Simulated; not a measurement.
## MgO2: the effect of target pressure

Crystal: MgO2.

```
CELL_PARAMETERS angstrom
1.60476 0.92651 3.49398
-1.60476 0.92651 3.49398
0.00000 -1.85302 3.49398
ATOMIC_POSITIONS crystal
Mg 0.00000 0.00000 0.00000
O 0.57121 0.57121 0.57121
O 0.42879 0.42879 0.42879
```

The cell comes from a database or a generator and needn't be the stable form of this composition.

Alike in all runs:

| Item | Value |
| --- | --- |
| Program | unnamed code |
| Task | relaxation of cell and atoms |
| Functional | PBEsol |
| Potentials or basis | all-electron LAPW, scalar-relativistic |
| Basis error allowed | 0.002 eV/atom |
| k mesh | 10 × 10 × 10 |
| Occupations | fermi-dirac, width 0.05 eV |
| Spin | no spin polarisation |

Each run relaxes the cell or the atoms first.

```csv
target pressure,relaxed volume (Å³/atom),gap on the mesh (eV)
0 GPa,10.02,2.48
5 GPa,9.66,2.59
10 GPa,?,?
20 GPa,8.86,2.87
30 GPa,8.48,3.01
```

Q: What does the run with target pressure 10 GPa give?

A: Relaxed volume 9.36 Å³/atom; gap on the mesh 2.70 eV.

Worked out: In Murnaghan's law V^(-B') rises as a straight line in P. The other rows fit best with B' = 4.1, V0 = 10.02 Å³/atom and B0 = 125 GPa, which gives 9.35 Å³/atom at 10 GPa, against the run's 9.36. A parabola through the other rows of the gap on the mesh, of slope 0.0195 eV per GPa there, gives 2.69 eV, against the run's 2.70.

Caveats: the volume moved by over 15 % (some runs).

A k mesh can miss the band edges.

Cost: 5 timed runs behind this (PBEsol cell relaxation; inputs of 3 atoms) needed 52 to 81 s of wall time each (median 60 s), on 2 threads of Intel Xeon Platinum 8259CL (Skylake/Cascade Lake). Launch command: `dft run input.yaml --threads 2 --pin off --max-ram 8192MiB --backend cpu --events-out ev --progress --plain --runs-dir out`. The hosts were shared with other jobs. The program was a development build.
